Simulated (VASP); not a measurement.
# SiRu (Pm-3m) in VASP: phonons with PBE

Aim: the phonons of SiRu with PBE.

Program: VASP 6.6.1. These are calculated values, not measurements. Logs are shortened: lines on timing, memory, paths and dates and some standing lists are left out, and cuts for length are marked.

## Step 1: The crystal as given

It takes space group Pm-3m (No. 221, cubic). The conventional cell has a = 2.937 Å, b = 2.937 Å, c = 2.937 Å, α = 90.00°, β = 90.00°, γ = 90.00°. Around Si (site symmetry m-3m) lie 8 Ru at 2.54 Å. Ru (site symmetry m-3m) is surrounded by 8 Si at 2.54 Å.

The cell comes from a database or a generator and needn't be the stable form of this composition.

## Step 2: Phonons, PBE

INCAR reads:

```
SYSTEM = SiRu
PREC     = Accurate       ! precision mode
ENCUT    = 520            ! plane-wave cutoff, eV
EDIFF    = 1E-8           ! SCF threshold, eV
ISMEAR   = -1             ! smearing method
SIGMA    = 0.15           ! smearing width, eV
LREAL    = .FALSE.        ! projectors in reciprocal space
LASPH    = .TRUE.         ! aspherical terms in the spheres
NELM     = 100            ! most SCF steps
ALGO     = Normal         ! electronic algorithm
ISIF     = 2              ! what is computed and relaxed
LWAVE    = .FALSE.        ! write WAVECAR
LCHARG   = .TRUE.         ! write CHGCAR
GGA      = PE             ! functional
IBRION   = 8              ! ionic algorithm
NSW      = 1              ! ionic steps
```

KPOINTS reads:

```
regular mesh
0
G
  14 14 14
  0 0 0
```

POSCAR reads:

```
SiRu
1.0
    2.9368619578      0.0000000000      0.0000000000
    0.0000000000      2.9368619578      0.0000000000
    0.0000000000      0.0000000000      2.9368619578
Si Ru
1 1
Direct
    0.5000000000      0.5000000000      0.5000000000
    0.0000000000      0.0000000000      0.0000000000
```

Potentials or basis: VASP PAW PBE potentials, release 64 (Si, Ru_pv).

Started as:

```bash
cat potpaw_PBE.64/Si/POTCAR potpaw_PBE.64/Ru_pv/POTCAR > POTCAR
mpirun -np 1 vasp_std > vasp.out
```

OUTCAR:

```text
SYSTEM = SiRu
   PREC = Accurate
   ENCUT = 520
   EDIFF = 1E-8
   ISMEAR = -1
   LREAL = .FALSE.
   LASPH = .TRUE.
   NELM = 100
   ISIF = 2
   GGA = PE
   IBRION = 8
   NSW = 1

 ion  position               nearest neighbor table
   1  0.500  0.500  0.500-   2 2.54   2 2.54   2 2.54   2 2.54   2 2.54   2 2.54   2 2.54   2 2.54

   2  0.000  0.000  0.000-   1 2.54   1 2.54   1 2.54   1 2.54   1 2.54   1 2.54   1 2.54   1 2.54

  LATTYP: Found a simple cubic cell.
 ALAT       =     2.9368619578

  Lattice vectors:

 A1 = (   2.9368619578,   0.0000000000,   0.0000000000)
 A2 = (   0.0000000000,   2.9368619578,   0.0000000000)
 A3 = (   0.0000000000,   0.0000000000,   2.9368619578)

Analysis of symmetry for initial positions (statically):
=====================================================================
 Subroutine PRICEL returns:
 Original cell was already a primitive cell.

 Routine SETGRP: Setting up the symmetry group for a
 simple cubic supercell.

 Subroutine GETGRP returns: Found 48 space group operations
 (whereof 48 operations were pure point group operations)
 out of a pool of 48 trial point group operations.

The static configuration has the point symmetry O_h .

Analysis of symmetry for dynamics (positions and initial velocities):
=====================================================================
 Subroutine PRICEL returns:
 Original cell was already a primitive cell.

 Routine SETGRP: Setting up the symmetry group for a
 simple cubic supercell.

 Subroutine GETGRP returns: Found 48 space group operations
 (whereof 48 operations were pure point group operations)
 out of a pool of 48 trial point group operations.

The dynamic configuration has the point symmetry O_h .

 Subroutine INISYM returns: Found 48 space group operations
 (whereof 48 operations are pure point group operations),
 and found     1 'primitive' translations

----------------------------------------------------------------------------------------

[... 546 lines left out ...]
 VOLUME and BASIS-vectors are now :
 -----------------------------------------------------------------------------
  energy-cutoff  :      520.00
  volume of cell :       25.33
      direct lattice vectors                 reciprocal lattice vectors
     2.936861958  0.000000000  0.000000000     0.340499490  0.000000000  0.000000000
     0.000000000  2.936861958  0.000000000     0.000000000  0.340499490  0.000000000
     0.000000000  0.000000000  2.936861958     0.000000000  0.000000000  0.340499490

 POSITION                                       TOTAL-FORCE (eV/Angst)
 -----------------------------------------------------------------------------------
      1.46843      1.46843      1.46843         0.000000      0.000000      0.000000
      0.00000      0.00000      0.00000         0.000000      0.000000      0.000000
 -----------------------------------------------------------------------------------
    total drift:                                0.000000      0.000000      0.000000

  FREE ENERGIE OF THE ION-ELECTRON SYSTEM (eV)
  ---------------------------------------------------
  free  energy   TOTEN  =       -15.9206907787 eV

  energy  without entropy=      -15.8932725583  energy(sigma->0) =      -15.90698167

[... ionic steps 2 to 3 ...]

--------------------------------------- Ionic step        4  -------------------------------------------

------------------------ aborting loop because EDIFF is reached ----------------------------------------

[... ionic steps 5 to 6 ...]

--------------------------------------- Ionic step        7  -------------------------------------------

 Free energy of the ion-electron system (eV)
  ---------------------------------------------------
  ---------------------------------------------------
  free energy    TOTEN  =        -0.65082313 eV

  energy without entropy =       -0.65082313

------------------------ aborting loop because EDIFF is reached ----------------------------------------

 INTERNAL STRAIN TENSOR  FOR ION    2  DIRECTION 1   (eV/Angst):
 -----------------------------------------------------------------------------
     0.05625  0.00000 -0.00000
     0.00000 -0.01176 -0.00000
     0.00000 -0.00000 -0.01176

 INTERNAL STRAIN TENSOR FOR ION    2 for displacements in x,y,z  (eV/Angst):
          X           Y           Z          XY          YZ          ZX
  --------------------------------------------------------------------------------
  x     0.00000     0.00000     0.00000     0.00000     0.00000     0.00000
  y     0.00000     0.00000     0.00000     0.00000     0.00000     0.00000
  z     0.00000     0.00000     0.00000     0.00000     0.00000     0.00000

 SECOND DERIVATIVES (NOT SYMMETRIZED)
 ------------------------------------
               1X          1Y          1Z          2X          2Y          2Z
  1X    -4.137055   -0.000000    0.000000    4.137055    0.000000   -0.000000
  1Y    -0.000000   -4.137055    0.000000    0.000000    4.137055   -0.000000
  1Z     0.000000    0.000000   -4.137055   -0.000000   -0.000000    4.137055
  2X     4.145771   -0.000000    0.000000   -4.145771    0.000000   -0.000000
  2Y    -0.000000    4.145771   -0.000000    0.000000   -4.145771    0.000000
  2Z    -0.000000   -0.000000    4.145771    0.000000    0.000000   -4.145771

 Eigenvectors and eigenvalues of the dynamical matrix
 ----------------------------------------------------

   1 f  =    6.784270 THz    42.626828 2PiTHz  226.298899 cm-1    28.057475 meV
             X         Y         Z           dx          dy          dz
      1.468431  1.468431  1.468431    -0.884415    0.000000   -0.000000
      0.000000  0.000000  0.000000     0.466702    0.000000    0.000000
[... 21 lines left out ...]
   6 f/i=    0.002947 THz     0.018516 2PiTHz    0.098296 cm-1     0.012187 meV
             X         Y         Z           dx          dy          dz
      1.468431  1.468431  1.468431    -0.000000   -0.466702   -0.000000
      0.000000  0.000000  0.000000     0.000000   -0.884415    0.000000

--------------------------------------------------------------------------------------------------------

 ELASTIC MODULI CONTR FROM IONIC RELAXATION (kBar)
 Direction    XX          YY          ZZ          XY          YZ          ZX
 --------------------------------------------------------------------------------
 XX           0.0000      0.0000      0.0000      0.0000      0.0000      0.0000
 YY           0.0000      0.0000      0.0000      0.0000      0.0000      0.0000
 ZZ           0.0000      0.0000      0.0000      0.0000      0.0000      0.0000
 XY           0.0000      0.0000      0.0000      0.0000      0.0000      0.0000
 YZ           0.0000      0.0000      0.0000      0.0000      0.0000      0.0000
 ZX           0.0000      0.0000      0.0000      0.0000      0.0000      0.0000
 --------------------------------------------------------------------------------
```

stdout:

```text
POSCAR found type information on POSCAR SiRu
 POSCAR found :  2 types and       2 ions
 scaLAPACK will be used
 LDA part: xc-table for (Slater+PW92), standard interpolation
 POSCAR, INCAR and KPOINTS ok, starting setup
 FFT: planning ... GRIDC
 FFT: planning ... GRID_SOFT
 FFT: planning ... GRID
 WAVECAR not read
 entering main loop
 Linear response reoptimize wavefunctions to high precision
 Linear response DOF=           2
 Linear response progress:
 first order change of Fermi-energy  -0.43457E-03
 force on displaced ion       1 direction 1 :  -4.137  -0.000   0.000
 Linear response progress:
 first order change of Fermi-energy   0.16943E-02
 force on displaced ion       2 direction 1 :  -4.146  -0.000   0.000
 Linear response finished
```

Run time: 3 min. Hardware: 1 thread of Intel Xeon Platinum 8259CL at 2.50GHz (Skylake/Cascade Lake), shared host; peak memory 0.35 GiB.

Results:

| Property | Result |
| --- | --- |
| Highest phonon frequency at Γ, LO-TO splitting left out | 226 cm⁻¹ |

Phonon frequencies in cm⁻¹ (negative: imaginary):
```csv
q point,frequencies
"(0.000, 0.000, 0.000)",0 0 0 226 226 226
```
